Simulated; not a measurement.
Input and command of a plane-wave DFT calculation:

```yaml
crystal:
  lattice:
    - [-2.77186439, 2.77186439, 2.77186439]
    - [2.77186439, -2.77186439, 2.77186439]
    - [2.77186439, 2.77186439, -2.77186439]
  atoms:
    - { symbol: Mn, position: [0.0, 0.0, 0.0] }
    - { symbol: Ga, position: [0.0, 0.0, 0.5] }
    - { symbol: Ga, position: [0.0, 0.5, 0.0] }
    - { symbol: Ga, position: [0.5, 0.0, 0.0] }
    - { symbol: Ga, position: [0.5, 0.5, 0.5] }
basis:
  ecutwfc: 420
kpoints:
  mp_grid: { grid: [10, 10, 10] }
hamiltonian:
  xc: pbe
scf:
  occupations: { method: gaussian, width: 0.1 }
  lower_state_search: "off"
output:
  forces: true
  stress: true
  eigenvalues: true
  write_density: true
  write_potential: true
  elf: true
  volumetric_format: npy
relax:
  adjacent_minimum: "off"
  f_tol: 0.01
  max_steps: 60
  cell: { stress_tol: 0.05 }
```

```bash
dft run input.yaml --threads 1 --pin off --max-ram 2560MiB --backend cpu --events-out ev --progress --plain --runs-dir out
```

Processor: Arm Neoverse V1, 1 thread, on a host shared with other jobs.

Estimate time, memory and problem size.

About 53 s on 1 thread of Arm Neoverse V1, with other jobs on the host, peak memory 0.45 GiB. It solves 41 bands at 47 k points (the mesh reduced by the symmetry that the task leaves, which can be less than the crystal's) with about 1721 plane waves (on the last cell), in 30 SCF iterations over 4 ionic steps.
